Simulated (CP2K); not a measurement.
**SiTe2 under changes of volume**

One of the cells (29.516 Å³/atom); the others are scaled copies at fixed shape and fractional positions:

```
Te Si
1.0
     3.80047    0.00000    0.00000
    -1.90024    3.29130    0.00000
     0.00000    0.00000    7.07909
Te Si
2 1
Direct
  0.66667 0.33333 0.22659
  0.33333 0.66667 0.77341
  0.00000 0.00000 0.00000
```

The cell comes from a database or a generator and needn't be the stable form of this composition.

* Program: CP2K 2026.2
* Functional: PBE
* Potentials or basis: POTENTIAL_UZH Te GTH-PBE-q6, Si GTH-PBE-q4; TZVP-MOLOPT-PBE-GTH basis
* Density cutoff: 6123 eV
* k mesh: 8 × 8 × 4
* Occupations: fermi-dirac, width 0.05 eV
* Spin: no spin polarisation

```tsv
volume (Å³/atom)	energy over the lowest point (meV/atom)	pressure (GPa)	largest force (eV/Å)
27.745	39.87	5.5	0.974
28.336	?	?	?
28.926	10.48	2.6	0.577
29.516	3.13	1.4	0.401
30.107	0.00	0.3	0.238
30.697	0.66	-0.6	0.088
31.287	4.70	-1.5	0.051
```

Q: What does the run at 28.336 Å³/atom give?

A: Energy over the lowest point 22.55 meV/atom; pressure 4.0 GPa; largest force 0.768 eV/Å.

Worked out: A Birch-Murnaghan fit of order 3 (a polynomial in V^(-2/3)) to the other rows has its minimum at 30.29 Å³/atom with B0 = V·E''(V) = 51 GPa and B' = 4.6 at fixed shape and positions, which overstates the stiffness. It gives 22.53 meV/atom at 28.336 Å³/atom, against the run's 22.55, and -dE/dV = 4.0 GPa, against 4.0.

Energies are extrapolated to zero smearing.

Caveats: with these potentials and basis sets, volumes of gold and of layered tellurides can stand 1.5 % and more from those of plane-wave programs; this functional lacks dispersion, which binds the layers, so the pressure and a relaxed spacing across them are unreliable; the basis of atomic orbitals isn't converged, which shifts pressures, moduli and gaps.

Cost: 7 timed runs behind this (PBE single point; inputs of 3 atoms) needed 13 to 18 s of wall time each (median 13 s), on one thread of Arm Neoverse V1. Launch command: `OMP_NUM_THREADS=1 cp2k.psmp -i site2_eos.inp -o site2_eos.out`. The hosts were shared, so the times are rough.
